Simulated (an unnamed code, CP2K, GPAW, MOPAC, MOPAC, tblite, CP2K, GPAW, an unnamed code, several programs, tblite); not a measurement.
**AgI (Iodargyrite) from cheap methods to r2SCAN**

Aim: run AgI (Iodargyrite) through methods of unlike cost and see what each gets.

Program: MOPAC, tblite, CP2K, GPAW, the unnamed code (versions at each run). Level of theory: no spin polarisation, static lattice; gaps from single points on the cell relaxed beforehand with r²SCAN. These are calculated values, not measurements.

## Step 1: The starting structure

Symmetry: P6_3mc, No. 186, hexagonal system. Conventional cell: a = 4.651 Å, b = 4.651 Å, c = 7.600 Å, α = 90.00°, β = 90.00°, γ = 120.00°. Around Ag (site symmetry 3m) lie 4 I at 2.85 Å. I (site symmetry 3m) is surrounded by 4 Ag at 2.85 Å.

Structure file:

```
CELL_PARAMETERS angstrom
4.65074 0.00000 0.00000
-2.32537 4.02766 0.00000
0.00000 0.00000 7.59972
ATOMIC_POSITIONS crystal
Ag 0.66667 0.33333 0.62752
Ag 0.33333 0.66667 0.12752
I 0.66667 0.33333 0.00248
I 0.33333 0.66667 0.50248
```

## Step 2: PM6 (semi-empirical, MOPAC 23.2.5)

The gap of PM6 and PM7 is a difference of Hartree-Fock-like orbital energies, with no screening; it often comes out too large, and it hangs on the parameters.

Input file run.mop:

```
PM6 1SCF GRADIENTS AUX(PRECISION=6) THREADS=1
crystal as a cluster of 3x3x2 conventional cells

Ag 2.325371 1 1.342554 1 4.769003 1
Ag -0.000000 1 2.685107 1 0.969145 1
I 2.325371 1 1.342554 1 0.018818 1
I -0.000000 1 2.685107 1 3.818676 1
Ag 2.325371 1 1.342554 1 12.368719 1
Ag -0.000000 1 2.685107 1 8.568861 1
I 2.325371 1 1.342554 1 7.618535 1
I -0.000000 1 2.685107 1 11.418393 1
Ag -0.000000 1 5.370214 1 4.769003 1
Ag -2.325371 1 6.712768 1 0.969145 1
I -0.000000 1 5.370214 1 0.018818 1
I -2.325371 1 6.712768 1 3.818676 1
Ag -0.000000 1 5.370214 1 12.368719 1
Ag -2.325371 1 6.712768 1 8.568861 1
I -0.000000 1 5.370214 1 7.618535 1
I -2.325371 1 6.712768 1 11.418393 1
Ag -2.325371 1 9.397875 1 4.769003 1
Ag -4.650742 1 10.740429 1 0.969145 1
I -2.325371 1 9.397875 1 0.018818 1
I -4.650742 1 10.740429 1 3.818676 1
Ag -2.325371 1 9.397875 1 12.368719 1
Ag -4.650742 1 10.740429 1 8.568861 1
I -2.325371 1 9.397875 1 7.618535 1
I -4.650742 1 10.740429 1 11.418393 1
Ag 6.976113 1 1.342554 1 4.769003 1
Ag 4.650742 1 2.685107 1 0.969145 1
I 6.976113 1 1.342554 1 0.018818 1
I 4.650742 1 2.685107 1 3.818676 1
Ag 6.976113 1 1.342554 1 12.368719 1
Ag 4.650742 1 2.685107 1 8.568861 1
I 6.976113 1 1.342554 1 7.618535 1
I 4.650742 1 2.685107 1 11.418393 1
Ag 4.650742 1 5.370214 1 4.769003 1
Ag 2.325371 1 6.712768 1 0.969145 1
I 4.650742 1 5.370214 1 0.018818 1
I 2.325371 1 6.712768 1 3.818676 1
Ag 4.650742 1 5.370214 1 12.368719 1
Ag 2.325371 1 6.712768 1 8.568861 1
I 4.650742 1 5.370214 1 7.618535 1
I 2.325371 1 6.712768 1 11.418393 1
Ag 2.325371 1 9.397875 1 4.769003 1
Ag -0.000000 1 10.740429 1 0.969145 1
I 2.325371 1 9.397875 1 0.018818 1
I -0.000000 1 10.740429 1 3.818676 1
Ag 2.325371 1 9.397875 1 12.368719 1
Ag -0.000000 1 10.740429 1 8.568861 1
I 2.325371 1 9.397875 1 7.618535 1
I -0.000000 1 10.740429 1 11.418393 1
Ag 11.626855 1 1.342554 1 4.769003 1
Ag 9.301484 1 2.685107 1 0.969145 1
I 11.626855 1 1.342554 1 0.018818 1
I 9.301484 1 2.685107 1 3.818676 1
Ag 11.626855 1 1.342554 1 12.368719 1
Ag 9.301484 1 2.685107 1 8.568861 1
I 11.626855 1 1.342554 1 7.618535 1
I 9.301484 1 2.685107 1 11.418393 1
Ag 9.301484 1 5.370214 1 4.769003 1
Ag 6.976113 1 6.712768 1 0.969145 1
I 9.301484 1 5.370214 1 0.018818 1
I 6.976113 1 6.712768 1 3.818676 1
Ag 9.301484 1 5.370214 1 12.368719 1
Ag 6.976113 1 6.712768 1 8.568861 1
I 9.301484 1 5.370214 1 7.618535 1
I 6.976113 1 6.712768 1 11.418393 1
Ag 6.976113 1 9.397875 1 4.769003 1
Ag 4.650742 1 10.740429 1 0.969145 1
I 6.976113 1 9.397875 1 0.018818 1
I 4.650742 1 10.740429 1 3.818676 1
Ag 6.976113 1 9.397875 1 12.368719 1
Ag 4.650742 1 10.740429 1 8.568861 1
I 6.976113 1 9.397875 1 7.618535 1
I 4.650742 1 10.740429 1 11.418393 1
Tv 13.952226 1 0.000000 1 0.000000 1
Tv -6.976113 1 12.082982 1 0.000000 1
Tv 0.000000 1 0.000000 1 15.199433 1
```

On the command line:

```sh
> mopac run.mop
```

Standard output, shortened:

```text
[...]
           Empirical Formula: Ag36 I36  =    72 atoms
[...]
     SCF FIELD WAS ACHIEVED
[...]
                                                       MOPAC v23.2.5 Linux
          FINAL HEAT OF FORMATION =       8256.11660 KCAL/MOL =   34543.59184 KJ/MOL
          H.o.F. per unit cell    =        229.33657 KCAL, for 36 unit cells, unit cell = Ag1 I1
          GRADIENT NORM           =       1387.46895          =       163.51479 PER ATOM
          IONIZATION POTENTIAL    =         22.029128 EV
          HOMO LUMO ENERGIES (EV) =        -22.029-19.739
          NO. OF FILLED LEVELS    =        324
          MOLECULAR WEIGHT        =       8451.8100         POINT GROUP:  Cs
          VOLUME OF UNIT CELL     =       2562.389 CUBIC ANGSTROMS
          DENSITY                 =          5.477 GRAMS/CC
                              A   =         13.952 ANGSTROMS
                              B   =         13.952 ANGSTROMS
                              C   =         15.199 ANGSTROMS
[...]
                             CARTESIAN COORDINATES
   1   Ag        2.325371000     1.342554000     4.769003000
   2   Ag       -0.000000000     2.685107000     0.969145000
   3    I        2.325371000     1.342554000     0.018818000
   4    I       -0.000000000     2.685107000     3.818676000
   5   Ag        2.325371000     1.342554000    12.368719000
   6   Ag       -0.000000000     2.685107000     8.568861000
   7    I        2.325371000     1.342554000     7.618535000
   8    I       -0.000000000     2.685107000    11.418393000
   9   Ag       -0.000000000     5.370214000     4.769003000
  10   Ag       -2.325371000     6.712768000     0.969145000
  11    I       -0.000000000     5.370214000     0.018818000
  12    I       -2.325371000     6.712768000     3.818676000
  13   Ag       -0.000000000     5.370214000    12.368719000
[...]
 * JOB ENDED NORMALLY *
[...]
```

Run time: 3.5 min. Hardware: 1 thread of Arm Neoverse V1, shared host; peak memory 0.12 GiB.

Gap 2.29 eV. The 72 atoms of the cluster fold only a few k-points onto the zone centre, so gap and energy may not be converged in the cluster's size. The state is unphysical (a heat of formation of +115 kcal/mol an atom), so these numbers say nothing of the crystal.

## Step 3: PM7 (semi-empirical, MOPAC 23.2.5)

Input file run.mop:

```
PM7 1SCF GRADIENTS AUX(PRECISION=6) THREADS=1
crystal as a cluster of 3x3x2 conventional cells

Ag 2.325371 1 1.342554 1 4.769003 1
Ag -0.000000 1 2.685107 1 0.969145 1
I 2.325371 1 1.342554 1 0.018818 1
I -0.000000 1 2.685107 1 3.818676 1
Ag 2.325371 1 1.342554 1 12.368719 1
Ag -0.000000 1 2.685107 1 8.568861 1
I 2.325371 1 1.342554 1 7.618535 1
I -0.000000 1 2.685107 1 11.418393 1
Ag -0.000000 1 5.370214 1 4.769003 1
Ag -2.325371 1 6.712768 1 0.969145 1
I -0.000000 1 5.370214 1 0.018818 1
I -2.325371 1 6.712768 1 3.818676 1
Ag -0.000000 1 5.370214 1 12.368719 1
Ag -2.325371 1 6.712768 1 8.568861 1
I -0.000000 1 5.370214 1 7.618535 1
I -2.325371 1 6.712768 1 11.418393 1
Ag -2.325371 1 9.397875 1 4.769003 1
Ag -4.650742 1 10.740429 1 0.969145 1
I -2.325371 1 9.397875 1 0.018818 1
I -4.650742 1 10.740429 1 3.818676 1
Ag -2.325371 1 9.397875 1 12.368719 1
Ag -4.650742 1 10.740429 1 8.568861 1
I -2.325371 1 9.397875 1 7.618535 1
I -4.650742 1 10.740429 1 11.418393 1
Ag 6.976113 1 1.342554 1 4.769003 1
Ag 4.650742 1 2.685107 1 0.969145 1
I 6.976113 1 1.342554 1 0.018818 1
I 4.650742 1 2.685107 1 3.818676 1
Ag 6.976113 1 1.342554 1 12.368719 1
Ag 4.650742 1 2.685107 1 8.568861 1
I 6.976113 1 1.342554 1 7.618535 1
I 4.650742 1 2.685107 1 11.418393 1
Ag 4.650742 1 5.370214 1 4.769003 1
Ag 2.325371 1 6.712768 1 0.969145 1
I 4.650742 1 5.370214 1 0.018818 1
I 2.325371 1 6.712768 1 3.818676 1
Ag 4.650742 1 5.370214 1 12.368719 1
Ag 2.325371 1 6.712768 1 8.568861 1
I 4.650742 1 5.370214 1 7.618535 1
I 2.325371 1 6.712768 1 11.418393 1
Ag 2.325371 1 9.397875 1 4.769003 1
Ag -0.000000 1 10.740429 1 0.969145 1
I 2.325371 1 9.397875 1 0.018818 1
I -0.000000 1 10.740429 1 3.818676 1
Ag 2.325371 1 9.397875 1 12.368719 1
Ag -0.000000 1 10.740429 1 8.568861 1
I 2.325371 1 9.397875 1 7.618535 1
I -0.000000 1 10.740429 1 11.418393 1
Ag 11.626855 1 1.342554 1 4.769003 1
Ag 9.301484 1 2.685107 1 0.969145 1
I 11.626855 1 1.342554 1 0.018818 1
I 9.301484 1 2.685107 1 3.818676 1
Ag 11.626855 1 1.342554 1 12.368719 1
Ag 9.301484 1 2.685107 1 8.568861 1
I 11.626855 1 1.342554 1 7.618535 1
I 9.301484 1 2.685107 1 11.418393 1
Ag 9.301484 1 5.370214 1 4.769003 1
Ag 6.976113 1 6.712768 1 0.969145 1
I 9.301484 1 5.370214 1 0.018818 1
I 6.976113 1 6.712768 1 3.818676 1
Ag 9.301484 1 5.370214 1 12.368719 1
Ag 6.976113 1 6.712768 1 8.568861 1
I 9.301484 1 5.370214 1 7.618535 1
I 6.976113 1 6.712768 1 11.418393 1
Ag 6.976113 1 9.397875 1 4.769003 1
Ag 4.650742 1 10.740429 1 0.969145 1
I 6.976113 1 9.397875 1 0.018818 1
I 4.650742 1 10.740429 1 3.818676 1
Ag 6.976113 1 9.397875 1 12.368719 1
Ag 4.650742 1 10.740429 1 8.568861 1
I 6.976113 1 9.397875 1 7.618535 1
I 4.650742 1 10.740429 1 11.418393 1
Tv 13.952226 1 0.000000 1 0.000000 1
Tv -6.976113 1 12.082982 1 0.000000 1
Tv 0.000000 1 0.000000 1 15.199433 1
```

On the command line:

```sh
> mopac run.mop
```

Standard output:

```text
be used
 *  1SCF       - DO 1 SCF AND THEN STOP
 *  THREADS=1  - MULTI-THREADING NOT USED
 *  T=         - A TIME OF 172800.0 SECONDS REQUESTED
 *  DUMP=N     - RESTART FILE WRITTEN EVERY 7200.0 SECONDS REQUESTED
 *  AUX        - OUTPUT AUXILIARY INFORMATION
 *  GRADIENTS  - ALL GRADIENTS TO BE PRINTED
 *******************************************************************************
PM7 1SCF GRADIENTS AUX(PRECISION=6) THREADS=1
 crystal as a cluster of 3x3x2 conventional cells

   ATOM   CHEMICAL          X               Y               Z
  NUMBER   SYMBOL      (ANGSTROMS)     (ANGSTROMS)     (ANGSTROMS)

     1      Ag          2.32537100  *   1.34255400  *   4.76900300  *
     2      Ag         -0.00000000  *   2.68510700  *   0.96914500  *
     3       I          2.32537100  *   1.34255400  *   0.01881800  *
[... 71 lines of this table left out ...]
    75      Tv          0.00000000  *   0.00000000  *  15.19943300  *

                   THE SYSTEM IS A SOLID

                UNIT CELL TRANSLATION VECTORS

              X                Y              Z
    T1 =    13.9522260      0.0000000      0.0000000
    T2 =    -6.9761130     12.0829820      0.0000000
    T3 =     0.0000000      0.0000000     15.1994330

          CARTESIAN COORDINATES

    NO.       ATOM           X           Y           Z

     1        Ag          2.3254      1.3426      4.7690
     2        Ag         -0.0000      2.6851      0.9691
     3         I          2.3254      1.3426      0.0188
[... 68 lines of this table left out ...]
    72         I          4.6507     10.7404     11.4184

 General Reference for PM7:
 "Optimization of Parameters for Semiempirical Methods VI: More Modifications to the
 NDDO Approximations and Re-optimization of Parameters", J. J. P. Stewart, J. Mol. Mod., 1:32, 19 (2013)

           Empirical Formula: Ag36 I36  =    72 atoms

      RHF CALCULATION, NO. OF DOUBLY OCCUPIED LEVELS = 324

                   THE SYSTEM IS A SOLID

                UNIT CELL TRANSLATION VECTORS

              X                Y              Z
    T1 =    13.9522260      0.0000000      0.0000000
    T2 =    -6.9761130     12.0829820      0.0000000
    T3 =     0.0000000      0.0000000     15.1994330

 -------------------------------------------------------------------------------
 PM7 1SCF GRADIENTS AUX(PRECISION=6) THREADS=1
 crystal as a cluster of 3x3x2 conventional cells

     1SCF WAS SPECIFIED, SO BFGS WAS NOT USED
     SCF FIELD WAS ACHIEVED

                              PM7 CALCULATION
                                                       MOPAC v23.2.5 Linux

          FINAL HEAT OF FORMATION =        269.30626 KCAL/MOL =    1126.77740 KJ/MOL
          H.o.F. per unit cell    =          7.48073 KCAL, for 36 unit cells, unit cell = Ag1 I1

          GRADIENT NORM           =        110.52787          =       13.02584 PER ATOM
          IONIZATION POTENTIAL    =          5.203648 EV
          HOMO LUMO ENERGIES (EV) =         -5.204 -1.056
          NO. OF FILLED LEVELS    =        324
          MOLECULAR WEIGHT        =       8451.8100         POINT GROUP:  Cs

          VOLUME OF UNIT CELL     =       2562.389 CUBIC ANGSTROMS

          DENSITY                 =          5.477 GRAMS/CC
                              A   =         13.952 ANGSTROMS
                              B   =         13.952 ANGSTROMS
                              C   =         15.199 ANGSTROMS
                            ALPHA =         90.000 DEGREES
                            BETA  =         90.000 DEGREES
                            GAMMA =        120.000 DEGREES

[... 24 lines left out ...]
       FINAL  POINT  AND  DERIVATIVES
[... 173 lines left out ...]
    172         58 Ag    CARTESIAN X     6.976113     -0.014531  KCAL/ANGSTROM
    173         58 Ag    CARTESIAN Y     6.712768     -0.504309  KCAL/ANGSTROM
    174         58 Ag    CARTESIAN Z     0.969145     -0.086616  KCAL/ANGSTROM
    175         59  I    CARTESIAN X     9.301484     -0.001457  KCAL/ANGSTROM
    176         59  I    CARTESIAN Y     5.370214      0.453832  KCAL/ANGSTROM
    177         59  I    CARTESIAN Z     0.018818      0.076357  KCAL/ANGSTROM
    178         60  I    CARTESIAN X     6.976113      0.001307  KCAL/ANGSTROM
    179         60  I    CARTESIAN Y     6.712768     -0.446716  KCAL/ANGSTROM
    180         60  I    CARTESIAN Z     3.818676      0.083811  KCAL/ANGSTROM
    181         61 Ag    CARTESIAN X     9.301484     -0.004282  KCAL/ANGSTROM
    182         61 Ag    CARTESIAN Y     5.370214      0.478134  KCAL/ANGSTROM
    183         61 Ag    CARTESIAN Z    12.368719     -0.073588  KCAL/ANGSTROM
    184         62 Ag    CARTESIAN X     6.976113     -0.014511  KCAL/ANGSTROM
    185         62 Ag    CARTESIAN Y     6.712768     -0.504317  KCAL/ANGSTROM
    186         62 Ag    CARTESIAN Z     8.568861     -0.086716  KCAL/ANGSTROM
    187         63  I    CARTESIAN X     9.301484     -0.001482  KCAL/ANGSTROM
    188         63  I    CARTESIAN Y     5.370214      0.453859  KCAL/ANGSTROM
    189         63  I    CARTESIAN Z     7.618535      0.076335  KCAL/ANGSTROM
    190         64  I    CARTESIAN X     6.976113      0.001279  KCAL/ANGSTROM
    191         64  I    CARTESIAN Y     6.712768     -0.446667  KCAL/ANGSTROM
    192         64  I    CARTESIAN Z    11.418393      0.083920  KCAL/ANGSTROM
    193         65 Ag    CARTESIAN X     6.976113     -0.004153  KCAL/ANGSTROM
    194         65 Ag    CARTESIAN Y     9.397875      0.478200  KCAL/ANGSTROM
    195         65 Ag    CARTESIAN Z     4.769003     -0.073530  KCAL/ANGSTROM
    196         66 Ag    CARTESIAN X     4.650742     -0.014383  KCAL/ANGSTROM
    197         66 Ag    CARTESIAN Y    10.740429     -0.496704  KCAL/ANGSTROM
    198         66 Ag    CARTESIAN Z     0.969145     -0.079084  KCAL/ANGSTROM
    199        
[...]
500  *
     3       I          2.32537100  *   1.34255400  *   0.01881800  *
     4       I         -0.00000000  *   2.68510700  *   3.81867600  *
     5      Ag          2.32537100  *   1.34255400  *  12.36871900  *
[... 69 lines of this table left out ...]
    75      Tv          0.00000000  *   0.00000000  *  15.19943300  *

                             CARTESIAN COORDINATES

   1   Ag        2.325371000     1.342554000     4.769003000
   2   Ag       -0.000000000     2.685107000     0.969145000
   3    I        2.325371000     1.342554000     0.018818000
[... 68 lines of this table left out ...]
  72    I        4.650742000    10.740429000    11.418393000

           Empirical Formula: Ag36 I36  =    72 atoms

                  EIGENVALUES
 -29.15670 -26.61414 -26.61414 -25.52714 -25.52714 -25.52713 -25.52713 -25.52515
 -25.52514 -23.85295 -23.85295 -23.85295 -23.85295 -23.85295 -23.85295 -23.85295
 -23.85295 -23.85112 -23.85112 -23.85112 -23.85112 -23.81084 -22.37443 -22.37443
[... 77 lines of this table left out ...]
 125.12675 125.12675 125.13476 125.13476 125.13476 125.13476 125.14145 125.14145

              NET ATOMIC CHARGES AND DIPOLE CONTRIBUTIONS

  ATOM NO.   TYPE          CHARGE      No. of ELECS.   s-Pop       p-Pop       d-Pop
    1         Ag           0.229198       10.7708     0.73693     0.04486     9.98900
    2         Ag           0.229198       10.7708     0.73693     0.04486     9.98900
    3          I          -0.229198        7.2292     1.88578     5.33456     0.00886
[... 68 lines of this table left out ...]
   72          I          -0.229198        7.2292     1.88578     5.33456     0.00886

          ATOMIC ORBITAL ELECTRON POPULATIONS

     Atom    s        px        py        pz      x^2-y^2     xz        z^2       yz        xy
    1 Ag   0.73693   0.01502   0.01486   0.01498   1.99606   1.99860   1.99843   1.99737   1.99855
    2 Ag   0.73693   0.01502   0.01486   0.01498   1.99606   1.99860   1.99843   1.99737   1.99855
    3  I   1.88578   1.79743   1.74221   1.79492   0.00183   0.00153   0.00214   0.00153   0.00183
[... 68 lines of this table left out ...]
   72  I   1.88578   1.79743   1.74220   1.79492   0.00183   0.00153   0.00214   0.00153   0.00183

 **********************
 *                    *
 * JOB ENDED NORMALLY *
 *                    *
 **********************

 TOTAL JOB TIME:            10.99 SECONDS

 == MOPAC DONE ==
```

Run time: 11 s. Hardware: 1 thread of Arm Neoverse V1, shared host; peak memory 0.12 GiB.

Gap 4.15 eV. The 72 atoms of the cluster fold only a few k-points onto the zone centre, so gap and energy may not be converged in the cluster's size.

Further single points at scaled volumes (the reference cell, shape and fractional coordinates held; logs not shown):

| volume (Å³/atom) | energy (meV/atom, from the lowest) |
| --- | --- |
| 31.32 | 60.4 |
| 33.45 | 0.0 |
| 35.59 | 4.4 |
| 37.72 | 50.3 |
| 39.86 | 122.5 |

A third-order Birch-Murnaghan fit gives V₀ = 34.31 Å³ an atom and B₀ = 65 GPa, with shape and fractional coordinates held.

## Step 4: GFN2-xTB (tight binding, tblite 0.8.0)

Input file run.py:

```python
import json
from ase import Atoms
from ase.build import make_supercell
from ase.units import Bohr, GPa, Hartree
from tblite.interface import Calculator

atoms = Atoms(['Ag', 'Ag', 'I', 'I'],
              cell=[[4.65074212, 0.0, 0.0], [-2.32537106, 4.02766083, 0.0], [0.0, 0.0, 7.59971631]],
              scaled_positions=[[0.666666667, 0.333333333, 0.627523817], [0.333333333, 0.666666667, 0.127523817], [0.666666667, 0.333333333, 0.002476183], [0.333333333, 0.666666667, 0.502476183]],
              pbc=True)
cluster = make_supercell(atoms, [[3, 0, 0], [0, 3, 0], [0, 0, 2]])
calc = Calculator('GFN2-xTB', cluster.numbers, cluster.positions / Bohr, lattice=cluster.cell[:] / Bohr, periodic=cluster.pbc)
calc.set('temperature', 0.02 / Hartree)
calc.set('max-iter', 150)
res = calc.singlepoint()
levels = res.get('orbital-energies') * Hartree
nv = round(res.get('orbital-occupations').sum() / 2)
cells = len(cluster) // len(atoms)
out = {'energy_per_cell': res.get('energy') * Hartree / cells, 'homo': levels[nv - 1], 'lumo': levels[nv],
       'stress': (-res.get('virial') * Hartree / cluster.get_volume() / GPa).tolist(), 'charges': res.get('charges')[:len(atoms)].tolist(), 'electrons': 2 * nv / cells}
json.dump(out, open('results.json', 'w'))
for key, value in out.items():
    print(key, value)
```

On the command line:

```sh
> python run.py
```

Standard output:

```text
------------------------------------------------------------
  cycle        total energy    energy error   density error
------------------------------------------------------------
      1     -282.3279775298  -2.8280240E+02   1.6697175E-01
      2     -282.8758940940  -5.4791656E-01   9.9361307E-02
      3     -282.8762731914  -3.7909733E-04   3.7254672E-02
      4     -282.8764926556  -2.1946426E-04   3.5357736E-03
      5     -282.8764248148   6.7840791E-05   1.3699796E-03
      6     -282.8765156378  -9.0823003E-05   4.0515142E-04
      7     -282.8765189396  -3.3017520E-06   3.6472924E-04
      8     -282.8765161959   2.7436612E-06   2.3569719E-04
      9     -282.8765150935   1.1023826E-06   5.6239784E-05
     10     -282.8765151046  -1.1074633E-08   2.8448125E-05
     11     -282.8765151052  -6.3477046E-10   1.3722952E-05
------------------------------------------------------------

energy_per_cell -427.63678054203496
homo -9.87880535155836
lumo -4.322248539088982
stress [[2.2428741576720497, -7.29182580587077e-07, -6.46123612572309e-09], [-7.291825806819608e-07, 2.2428732445158754, 3.730392744617658e-09], [-6.461236118782874e-09, 3.730392704560352e-09, 2.4176718152960066]]
charges [0.14486035063021652, 0.14486025092728205, -0.14486017583472088, -0.14486031911506336]
electrons 36.0
```

Gap 5.56 eV; pressure 2.3 GPa. The 72 atoms of the cluster fold only a few k-points onto the zone centre, so gap and energy may not be converged in the cluster's size.

Further single points at scaled volumes (the reference cell, shape and fractional coordinates held; logs not shown):

| volume (Å³/atom) | energy (meV/atom, from the lowest) |
| --- | --- |
| 31.32 | 167.4 |
| 33.45 | 66.3 |
| 35.59 | 14.8 |
| 37.72 | 0.0 |
| 39.86 | 11.4 |

A third-order Birch-Murnaghan fit gives V₀ = 37.75 Å³ an atom and B₀ = 35 GPa, with shape and fractional coordinates held.

[end of part 1 of 2]
